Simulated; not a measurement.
## CrWN2: equation of state with LDA

CrWN2:

```xyz
4
Lattice="1.4285 0.8247 5.3295 -1.4285 0.8247 5.3295 0.0000 -1.6494 5.3295" Properties=species:S:1:pos:R:3 pbc="T T T"
W     0.0000    0.0000    0.0258
Cr    0.0000    0.0000    2.6846
N     0.0000    0.0000   12.0336
N     0.0000    0.0000    9.3222
```

The cell comes from a database or a generator and needn't be the stable form of this composition.

* Program: an electronic-structure code
* Task: equation of state
* Functional: LDA
* Potentials or basis: all-electron LAPW, scalar-relativistic
* Basis error allowed: 0.002 eV/atom
* k mesh: 11 × 11 × 11
* Occupations: fermi-dirac, width 0.05 eV
* Spin: collinear spin, ferromagnetic start
* Starting moments: [0.0, 3.0, 0.0, 0.0] μB

| Quantity | Value |
| --- | --- |
| Equilibrium volume | 8.91 Å³/atom (rough: see the caveat) |
| Bulk modulus at fixed shape and positions | 456 GPa (rough) |

Energy against volume, from the lowest point:
```csv
volume (Å³/atom),energy (meV/atom)
8.853,0.00
9.041,2.53
9.230,14.43
9.418,34.70
9.606,62.42
9.795,96.80
9.983,134.19
```

All runs of the series together: 10 min on 4 threads of AMD EPYC 9R45 96-Core Processor (Zen 5), on a shared host.

Caveat: the fit is doubtful: noisy points or a state that changes with volume; the cell was scaled at fixed shape and fractional positions, which overstates the stiffness of a crystal with free parameters, most of all of layers and chains; the starting moments weren't kept. Spin-orbit coupling is left out, which matters for the levels of W.
